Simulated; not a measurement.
Crystal: CdPbS2.

```
Pb Cd S
1.0
     4.09158    0.00000    0.00000
     0.00000    4.09158    0.00000
     0.00000    0.00000    5.79443
Pb Cd S
1 1 2
Direct
  0.50000 0.50000 0.50000
  0.00000 0.00000 0.00000
  0.50000 0.50000 0.00000
  0.00000 0.00000 0.50000
```

The cell comes from a database or a generator and needn't be the stable form of this composition.

```yaml
Program: an electronic-structure code
Task: relaxation of cell and atoms
Functional: PBEsol
Potentials_or_basis: all-electron LAPW, scalar-relativistic
Basis_error_allowed: 0.002 eV/atom
k_mesh: 7 × 7 × 5
Occupations: fermi-dirac, width 0.05 eV
Spin: no spin polarisation
```

At the start: volume 24.25 Å³/atom.

Problem. How do energy, volume and symmetry change on relaxing?

Solution. Over 5 steps the energy falls by 18.6 meV/atom and the volume is 22.74 Å³/atom (-6.2 %); space group P4/mmm (No. 123, to 0.05 Å).

Step by step:
| step | energy change (eV) | largest force (eV/Å) | volume (Å³) |
| --- | --- | --- | --- |
| 1 | 0.0000 | 0.0000 | 97.00 |
| 2 | -0.0339 | 0.0000 | 86.91 |
| 3 | -0.0738 | 0.0000 | 91.42 |
| 4 | -0.0743 | 0.0000 | 90.97 |
| 5 | -0.0743 | 0.0000 | 90.97 |

Final structure:
```cif
data_structure
_symmetry_space_group_name_H-M 'P 1'
_symmetry_Int_Tables_number 1
_cell_length_a 4.0086
_cell_length_b 4.0086
_cell_length_c 5.6612
_cell_angle_alpha 90.000
_cell_angle_beta 90.000
_cell_angle_gamma 90.000
_cell_volume 90.97
loop_
_atom_site_label
_atom_site_type_symbol
_atom_site_fract_x
_atom_site_fract_y
_atom_site_fract_z
_atom_site_occupancy
Pb1 Pb 0.50000 0.50000 0.50000 1
Cd1 Cd 0.00000 0.00000 0.00000 1
S1 S 0.50000 0.50000 0.00000 1
S2 S 0.00000 0.00000 0.50000 1
```

Run time: the PBEsol cell relaxation behind this (4 atoms in its input) took 45 s of wall time on 2 threads of Arm Neoverse V1, with a peak memory of 0.45 GiB. Launch command: `dft run input.yaml --threads 2 --pin off --max-ram 8192MiB --backend cpu --events-out ev --progress --plain --runs-dir out`. The host was shared, and the program was a development build.
